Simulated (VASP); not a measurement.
# NiH (Fm-3m) in VASP: equation of state

How stiff is NiH in PBE, and what volume does it want? The cell is scaled to several volumes.

Program: VASP 6.6.1. These are calculated values, not measurements. Logs are shortened: lines on timing, memory, paths and dates and some standing lists are left out, and cuts for length are marked.

### Step 1. Starting point

Symmetry: Fm-3m, No. 225, cubic system. The conventional cell has a = 3.677 Å, b = 3.677 Å, c = 3.677 Å, α = 90.00°, β = 90.00°, γ = 90.00°. Ni (site symmetry m-3m) is surrounded by 6 H at 1.84 Å. H (site symmetry m-3m) has 6 Ni at 1.84 Å as nearest neighbours.

The cell comes from a database or a generator and needn't be the stable form of this composition.

### Step 2. Equation of state, PBE, collinear spin, ferromagnetic start, 5.84 Å³/atom (volume scaled by 0.94)

Contents of INCAR:

```
SYSTEM = NiH
PREC = Accurate
ENCUT = 520
EDIFF = 1E-7
ISMEAR = -1
SIGMA = 0.05
LREAL = .False.
LASPH = .True.
NELM = 100
ALGO = Normal
ISIF = 2
LWAVE = .False.
LCHARG = .False.
ISPIN = 2
MAGMOM = 1 0
LORBIT = 11
LMAXMIX = 4
GGA = PE
NBANDS = 16
```

Contents of KPOINTS:

```
Automatic mesh
0
Gamma
  12 12 12
  0 0 0
```

Contents of POSCAR:

```
NiH
1.0
    0.0000000000      1.8011368108      1.8011368108
    1.8011368108      0.0000000000      1.8011368108
    1.8011368108      1.8011368108      0.0000000000
Ni H
1 1
Direct
    0.0000000000      0.0000000000      0.0000000000
    0.5000000000      0.5000000000      0.5000000000
```

Potentials or basis: VASP PAW PBE potentials, release 64 (Ni, H).

On the command line:

```sh
$ cat potpaw_PBE.64/Ni/POTCAR potpaw_PBE.64/H/POTCAR > POTCAR
$ mpirun -np 1 vasp_std > vasp.out
```

OUTCAR:

```text
SYSTEM = NiH
   PREC = Accurate
   ENCUT = 520
   EDIFF = 1E-7
   ISMEAR = -1
   LREAL = .False.
   LASPH = .True.
   NELM = 100
   ISIF = 2
   ISPIN = 2
   LORBIT = 11
   GGA = PE

 ion  position               nearest neighbor table
   1  0.000  0.000  0.000-   2 1.80   2 1.80   2 1.80   2 1.80   2 1.80   2 1.80
   2  0.500  0.500  0.500-   1 1.80   1 1.80   1 1.80   1 1.80   1 1.80   1 1.80

  LATTYP: Found a face centered cubic cell.
 ALAT       =     3.6022736216

  Lattice vectors:

 A1 = (   0.0000000000,   1.8011368108,   1.8011368108)
 A2 = (   1.8011368108,   0.0000000000,   1.8011368108)
 A3 = (   1.8011368108,   1.8011368108,   0.0000000000)

Analysis of symmetry for initial positions (statically):
=====================================================================
 Subroutine PRICEL returns:
 Original cell was already a primitive cell.

 Routine SETGRP: Setting up the symmetry group for a
 face centered cubic supercell.

 Subroutine GETGRP returns: Found 48 space group operations
 (whereof 48 operations were pure point group operations)
 out of a pool of 48 trial point group operations.

The static configuration has the point symmetry O_h .

Analysis of symmetry for dynamics (positions and initial velocities):
=====================================================================
 Subroutine PRICEL returns:
 Original cell was already a primitive cell.

 Routine SETGRP: Setting up the symmetry group for a
 face centered cubic supercell.

 Subroutine GETGRP returns: Found 48 space group operations
 (whereof 48 operations were pure point group operations)
 out of a pool of 48 trial point group operations.

The dynamic configuration has the point symmetry O_h .

Analysis of structural, dynamic, and magnetic symmetry:
=====================================================================
 Subroutine PRICEL returns:
 Original cell was already a primitive cell.

 Routine SETGRP: Setting up the symmetry group for a
 face centered cubic supercell.

 Subroutine GETGRP returns: Found 48 space group operations
 (whereof 48 operations were pure point group operations)
 out of a pool of 48 trial point group operations.

The overall configuration has the point symmetry O_h .

 Subroutine INISYM returns: Found 48 space group operations
 (whereof 48 operations are pure point group operations),
 and found     1 'primitive' translations

----------------------------------------------------------------------------------------

                                     Primitive cell

  volume of cell :      11.6861

  direct lattice vectors                    reciprocal lattice vectors
     0.000000000  1.801136811  1.801136811    -0.277602455  0.277602455  0.277602455
     1.801136811  0.000000000  1.801136811     0.277602455 -0.277602455  0.277602455
     1.801136811  1.801136811  0.000000000     0.277602455  0.277602455 -0.277602455

  length of vectors
     2.547192106  2.547192106  2.547192106     0.480821556  0.480821556  0.480821556

  position of ions in fractional coordinates (direct lattice)
     0.000000000  0.000000000  0.000000000
     0.500000000  0.500000000  0.500000000

  ion indices of the primitive-cell ions
   primitive index   ion index
                 1           1
                 2           2

----------------------------------------------------------------------------------------

 KPOINTS: Automatic mesh

Automatic generation of k-mesh.
 Grid dimensions read from file:
 generate k-points for:   12   12   12

 Generating k-lattice:

  Cartesian coordinates                     Fractional coordinates (reciprocal lattice)
    -0.023133538  0.023133538  0.023133538     0.083333333  0.000000000  0.000000000
     0.023133538 -0.023133538  0.023133538     0.000000000  0.083333333  0.000000000
     0.023133538  0.023133538 -0.023133538     0.000000000  0.000000000  0.083333333

  Length of vectors
     0.040068463  0.040068463  0.040068463

  Shift w.r.t. Gamma in fractional coordinates (k-lattice)
     0.000000000  0.000000000  0.000000000

 Subroutine IBZKPT returns following result:
 ===========================================

 Found     72 irreducible k-points:

 Following reciprocal coordinates:
            Coordinates               Weight
  0.000000  0.000000  0.000000      1.000000
  0.083333  0.000000  0.000000      8.000000
  0.166667  0.000000  0.000000      8.000000
  0.250000  0.000000  0.000000      8.000000
  0.333333  0.000000  0.000000      8.000000
  0.416667  0.000000  0.000000      8.000000
[... 42 lines left out ...]
  0.333333  0.250000  0.083333     24.000000
  0.416667  0.250000  0.083333     48.000000
 [... further k-points ...]
   k-points           NKPTS =     72   k-points in BZ     NKDIM =     72   number of bands    NBANDS=     16
   number of dos      NEDOS =    301   number of ions     NIONS =      2
   total plane-waves  NPLWV =   8000
   dimension x,y,z NGX =    20 NGY =   20 NGZ =   20
[... 81 lines left out ...]
[... 8 lines left out ...]
     15      46.7573      0.00000
     16      46.7574      0.00000

 k-point     2 :       0.0833    0.0000    0.0000
  band No.  band energies     occupation
      1      -2.4190      1.00000
      2       8.1212      1.00000
      3       8.2618      1.00000
      4       8.2618      1.00000
      5       9.1244      1.00000
      6       9.1244      1.00000
[... 8 lines left out ...]
     15      44.6644      0.00000
     16      44.6644      0.00000

 k-point     3 :       0.1667    0.0000    0.0000
  band No.  band energies     occupation
      1      -1.7101      1.00000
      2       7.8759      1.00000
      3       8.3548      1.00000
      4       8.3548      1.00000
      5       9.1013      1.00000
      6       9.1013      1.00000
[... 8 lines left out ...]
     15      43.0363      0.00000
     16      43.8946      0.00000
[... 666 lines left out ...]
 k-point    39 :      -0.3333    0.3333    0.0000
  band No.  band energies     occupation
      1       3.1378      1.00000
      2       6.5869      1.00000
      3       7.6753      1.00000
      4       8.8978      1.00000
      5       9.7510      1.00000
      6      12.0741      0.00000
[... 8 lines left out ...]
     15      46.7885      0.00000
     16      56.2201      0.00000

 k-point    40 :       0.4167    0.4167    0.0000
  band No.  band energies     occupation
      1       1.9617      1.00000
      2       6.4971      1.00000
      3       9.5160      1.00000
      4       9.8182      1.00000
      5      10.0000      0.99997
      6      10.0000      0.99997
[... 8 lines left out ...]
     15      52.0504      0.00000
     16      57.0552      0.00000

 [... further k-points ...]

 spin component 2

 k-point     1 :       0.0000    0.0000    0.0000
  band No.  band energies     occupation
      1      -2.6603      1.00000
      2       8.2056      1.00000
      3       8.2056      1.00000
      4       8.2056      1.00000
      5       9.1583      1.00000
      6       9.1583      1.00000
[... 8 lines left out ...]
     15      46.7573      0.00000
     16      46.7574      0.00000

 k-point     2 :       0.0833    0.0000    0.0000
  band No.  band energies     occupation
      1      -2.4190      1.00000
      2       8.1212      1.00000
      3       8.2618      1.00000
      4       8.2618      1.00000
      5       9.1244      1.00000
      6       9.1244      1.00000
[... 8 lines left out ...]
     15      44.6644      0.00000
     16      44.6644      0.00000

 k-point     3 :       0.1667    0.0000    0.0000
  band No.  band energies     occupation
      1      -1.7101      1.00000
      2       7.8759      1.00000
      3       8.3548      1.00000
      4       8.3548      1.00000
      5       9.1013      1.00000
      6       9.1013      1.00000
[... 8 lines left out ...]
     15      43.0363      0.00000
     16      43.8946      0.00000
[... 666 lines left out ...]
 k-point    39 :      -0.3333    0.3333    0.0000
  band No.  band energies     occupation
      1       3.1378      1.00000
      2       6.5869      1.00000
      3       7.6753      1.00000
      4       8.8978      1.00000
      5       9.7510      1.00000
      6      12.0741      0.00000
[... 8 lines left out ...]
     15      46.7885      0.00000
     16      56.2201      0.00000

 k-point    40 :       0.4167    0.4167    0.0000
  band No.  band energies     occupation
      1       1.9617      1.00000
      2       6.4972      1.00000
      3       9.5160      1.00000
      4       9.8182      1.00000
      5      10.0000      0.99997
      6      10.0000      0.99997
[... 8 lines left out ...]
     15      52.0504      0.00000
     16      57.0552      0.00000

 [... further k-points ...]
[... 5 lines left out ...]
  --------------------------------------------------------------------------------------
  -------------------------------------------------------------------------------------
  Total        1.7719964      1.7719964      1.7719964     -0.0000000      0.0000000      0.0000000
  in kB      242.9423961    242.9423961    242.9423961     -0.0000000      0.0000000      0.0000000
  external PRESSURE =     242.9423961 kB  Pullay stress =       0.0000000 kB

 VOLUME and BASIS-vectors are now :
 -----------------------------------------------------------------------------
  energy-cutoff  :      520.00
  volume of cell :       11.69
      direct lattice vectors                 reciprocal lattice vectors
     0.000000000  1.801136811  1.801136811    -0.277602455  0.277602455  0.277602455
     1.801136811  0.000000000  1.801136811     0.277602455 -0.277602455  0.277602455
     1.801136811  1.801136811  0.000000000     0.277602455  0.277602455 -0.277602455

 POSITION                                       TOTAL-FORCE (eV/Angst)
 -----------------------------------------------------------------------------------
      0.00000      0.00000      0.00000         0.000000      0.000000      0.000000
      1.80114      1.80114      1.80114        -0.000000     -0.000000     -0.000000
 -----------------------------------------------------------------------------------
    total drift:                                0.000000     -0.000000     -0.000000

  FREE ENERGIE OF THE ION-ELECTRON SYSTEM (eV)
  ---------------------------------------------------
  free  energy   TOTEN  =        -8.8625914051 eV

  energy  without entropy=       -8.8566295649  energy(sigma->0) =       -8.85961049

 total charge

# of ion       s       p       d       tot
------------------------------------------
    1        0.438   0.599   8.550   9.586
    2        0.515   0.043   0.000   0.558
--------------------------------------------------
tot          0.952   0.642   8.550  10.144

 magnetization (x)

# of ion       s       p       d       tot
------------------------------------------
    1        0.000  -0.000   0.000   0.000
    2        0.000  -0.000   0.000   0.000
--------------------------------------------------
tot          0.000  -0.000   0.000   0.000
```

It took 39 s on 1 thread of Intel Xeon Platinum 8488C (Sapphire Rapids), shared host; peak memory 0.14 GiB.

Results:

```
Free energy                                           : -8.8626 eV
Pressure                                              : 24.3 GPa
Band gap on the k mesh                                : none (metal or under the smearing width)
Net moment                                            : 0.00 μB per cell
Valence electrons inside the program's atomic spheres : Ni 9.59; H 0.56
```

### Step 3. Equation of state, PBE, collinear spin, ferromagnetic start, 5.97 Å³/atom (volume scaled by 0.96)

Contents of INCAR:

```
ALGO     = Normal         # electronic algorithm
EDIFF    = 1E-7           # SCF threshold, eV
ENCUT    = 520            # plane-wave cutoff, eV
GGA      = PE             # functional
ISIF     = 2              # what is computed and relaxed
ISMEAR   = -1             # smearing method
ISPIN    = 2              # spin polarisation
LASPH    = True           # aspherical terms in the spheres
LCHARG   = False          # write CHGCAR
LMAXMIX  = 4              # l up to which the mixer works
LORBIT   = 11             # projections on sites
LREAL    = False          # projectors in reciprocal space
LWAVE    = False          # write WAVECAR
MAGMOM   = 1 0            # initial moments
NBANDS   = 16             # bands
NELM     = 100            # most SCF steps
PREC     = Accurate       # precision mode
SIGMA    = 0.05           # smearing width, eV
```

Contents of KPOINTS:

```
k-points
0
Gamma
  12 12 12
```

Contents of POSCAR:

```
NiH
1.0
    0.0000000000      1.8138212907      1.8138212907
    1.8138212907      0.0000000000      1.8138212907
    1.8138212907      1.8138212907      0.0000000000
Ni H
1 1
Direct
    0.0000000000      0.0000000000      0.0000000000
    0.5000000000      0.5000000000      0.5000000000
```

Potentials or basis: VASP PAW PBE potentials, release 64 (Ni, H).

On the command line:

```sh
$ cat potpaw_PBE.64/Ni/POTCAR potpaw_PBE.64/H/POTCAR > POTCAR
$ mpirun -np 1 vasp_std > vasp.out
```

Run time: 37 s. Hardware: 1 thread of Intel Xeon Platinum 8488C (Sapphire Rapids), shared host; peak memory 0.14 GiB.

It converged, with:

| Item | Value |
| --- | --- |
| Free energy | -8.8957 eV |
| Pressure | 18.2 GPa |
| Band gap on the k mesh | none (metal or under the smearing width) |
| Net moment | 0.00 μB per cell |
| Valence electrons inside the program's atomic spheres | Ni 9.54; H 0.55 |

### Step 4. Equation of state, PBE, collinear spin, ferromagnetic start, 6.09 Å³/atom (volume scaled by 0.98)

Contents of INCAR:

```
ALGO = Normal
EDIFF = 1E-7
ENCUT = 520
GGA = PE
ISIF = 2
ISMEAR = -1
ISPIN = 2
LASPH = T
LCHARG = F
LMAXMIX = 4
LORBIT = 11
LREAL = F
LWAVE = F
MAGMOM = 1 0
NBANDS = 16
NELM = 100
PREC = Accurate
SIGMA = 0.05
```

KPOINTS is that of step 3.

Contents of POSCAR:

```
NiH
1.0
    0.0000000000      1.8263307984      1.8263307984
    1.8263307984      0.0000000000      1.8263307984
    1.8263307984      1.8263307984      0.0000000000
Ni H
1 1
Direct
    0.0000000000      0.0000000000      0.0000000000
    0.5000000000      0.5000000000      0.5000000000
```

On the command line:

```sh
$ cat potpaw_PBE.64/Ni/POTCAR potpaw_PBE.64/H/POTCAR > POTCAR
$ mpirun -np 1 vasp_std > vasp.out
```

Wall time 27 s (1 thread of Intel Xeon Platinum 8488C (Sapphire Rapids), shared host); peak memory 0.14 GiB.

It converged, with:

- Free energy: -8.9199 eV
- Pressure: 12.7 GPa
- Band gap on the k mesh: none (metal or under the smearing width)
- Net moment: 0.00 μB per cell
- Valence electrons inside the program's atomic spheres: Ni 9.50; H 0.54

### Step 5. Equation of state, PBE, collinear spin, ferromagnetic start, 6.34 Å³/atom (volume scaled by 1.02)

Contents of INCAR:

```
SYSTEM = NiH
PREC = Accurate
ENCUT = 520
EDIFF = 1E-7
ISMEAR = -1
SIGMA = 0.05
LREAL = .False.
LASPH = .True.
NELM = 100
ALGO = Normal
ISIF = 2
LWAVE = .False.
LCHARG = .False.
ISPIN = 2
MAGMOM = 1 0
LORBIT = 11
LMAXMIX = 4
GGA = PE
NBANDS = 16
```

Contents of KPOINTS:

```
regular mesh
0
Gamma
  12 12 12
  0 0 0
```

Contents of POSCAR:

```
NiH
1.0
    0.0000000000      1.8508482313      1.8508482313
    1.8508482313      0.0000000000      1.8508482313
    1.8508482313      1.8508482313      0.0000000000
Ni H
1 1
Direct
    0.0000000000      0.0000000000      0.0000000000
    0.5000000000      0.5000000000      0.5000000000
```

On the command line:

```sh
$ cat potpaw_PBE.64/Ni/POTCAR potpaw_PBE.64/H/POTCAR > POTCAR
$ mpirun -np 1 vasp_std > vasp.out
```

Wall time 27 s (1 thread of Intel Xeon Platinum 8488C (Sapphire Rapids), shared host); peak memory 0.15 GiB.

Results (log left out):

* Free energy: -8.9450 eV
* Pressure: 3.4 GPa
* Band gap on the k mesh: none (metal or under the smearing width)
* Net moment: 0.00 μB per cell
* Valence electrons inside the program's atomic spheres: Ni 9.42; H 0.53

### Step 6. Equation of state, PBE, collinear spin, ferromagnetic start, 6.46 Å³/atom (volume scaled by 1.04)

Contents of INCAR:

```
PREC = Accurate
ENCUT = 520
EDIFF = 1E-7
ISMEAR = -1
SIGMA = 0.05
LREAL = False
LASPH = True
NELM = 150
ALGO = Normal
ISIF = 2
LWAVE = False
LCHARG = False
ISPIN = 2
MAGMOM = 1 0
LORBIT = 11
LMAXMIX = 4
GGA = PE
NBANDS = 16
```

Contents of KPOINTS:

```
regular mesh
0
Gamma
  12 12 12
```

Contents of POSCAR:

```
NiH
1.0
    0.0000000000      1.8628670631      1.8628670631
    1.8628670631      0.0000000000      1.8628670631
    1.8628670631      1.8628670631      0.0000000000
Ni H
1 1
Direct
    0.0000000000      0.0000000000      0.0000000000
    0.5000000000      0.5000000000      0.5000000000
```

Potentials or basis: VASP PAW PBE potentials, release 64 (Ni, H).

On the command line:

```sh
$ cat potpaw_PBE.64/Ni/POTCAR potpaw_PBE.64/H/POTCAR > POTCAR
$ mpirun -np 1 vasp_std > vasp.out
```

Wall time 32 s (1 thread of Intel Xeon Platinum 8488C (Sapphire Rapids), shared host); peak memory 0.15 GiB.

Results (log left out):

```yaml
Free_energy: -8.9474 eV
Pressure: -0.5 GPa
Band_gap_on_the_k_mesh: none (metal or under the smearing width)
Net_moment: 0.00 μB per cell
Valence_electrons_inside_the_program's_atomic_spheres: Ni 9.38; H 0.53
```

### Step 7. Equation of state, PBE, collinear spin, ferromagnetic start, 6.59 Å³/atom (volume scaled by 1.06)

Contents of INCAR:

```
SYSTEM = NiH
ALGO     = Normal         ! electronic algorithm
EDIFF    = 1E-7           ! SCF threshold, eV
ENCUT    = 520            ! plane-wave cutoff, eV
GGA      = PE             ! functional
ISIF     = 2              ! what is computed and relaxed
ISMEAR   = -1             ! smearing method
ISPIN    = 2              ! spin polarisation
LASPH    = .TRUE.         ! aspherical terms in the spheres
LCHARG   = .FALSE.        ! write CHGCAR
LMAXMIX  = 4              ! l up to which the mixer works
LORBIT   = 11             ! projections on sites
LREAL    = .FALSE.        ! projectors in reciprocal space
LWAVE    = .FALSE.        ! write WAVECAR
MAGMOM   = 1 0            ! initial moments
NBANDS   = 16             ! bands
NELM     = 120            ! most SCF steps
PREC     = Accurate       ! precision mode
SIGMA    = 0.05           ! smearing width, eV
```

Contents of KPOINTS:

```
k-points
0
G
  12 12 12
  0 0 0
```

Contents of POSCAR:

```
NiH
1.0
    0.0000000000      1.8747327783      1.8747327783
    1.8747327783      0.0000000000      1.8747327783
    1.8747327783      1.8747327783      0.0000000000
Ni H
1 1
Direct
    0.0000000000      0.0000000000      0.0000000000
    0.5000000000      0.5000000000      0.5000000000
```

On the command line:

```sh
$ cat potpaw_PBE.64/Ni/POTCAR potpaw_PBE.64/H/POTCAR > POTCAR
$ mpirun -np 1 vasp_std > vasp.out
```

Run time: 25 s. Hardware: 1 thread of Intel Xeon Platinum 8488C (Sapphire Rapids), shared host; peak memory 0.15 GiB.

Results (log left out):

* Free energy: -8.9439 eV
* Pressure: -4.1 GPa
* Band gap on the k mesh: none (metal or under the smearing width)
* Net moment: 0.00 μB per cell
* Valence electrons inside the program's atomic spheres: Ni 9.35; H 0.52

### Step 8. Equation of state, PBE, collinear spin, ferromagnetic start

Potentials or basis: VASP PAW PBE potentials, release 64 (Ni, H).

No new run: the results of the series are fitted here.

What came out:

- Equilibrium volume: 6.45 Å³/atom
- Bulk modulus: 197 GPa
- Pressure derivative of the bulk modulus: 4.5

Energy against volume, from the lowest point:
| volume (Å³/atom) | energy (meV/atom) |
| --- | --- |
| 5.843 | 42.38 |
| 5.967 | 25.82 |
| 6.092 | 13.72 |
| 6.216 | 5.65 |
| 6.340 | 1.20 |
| 6.465 | 0.00 |
| 6.589 | 1.71 |
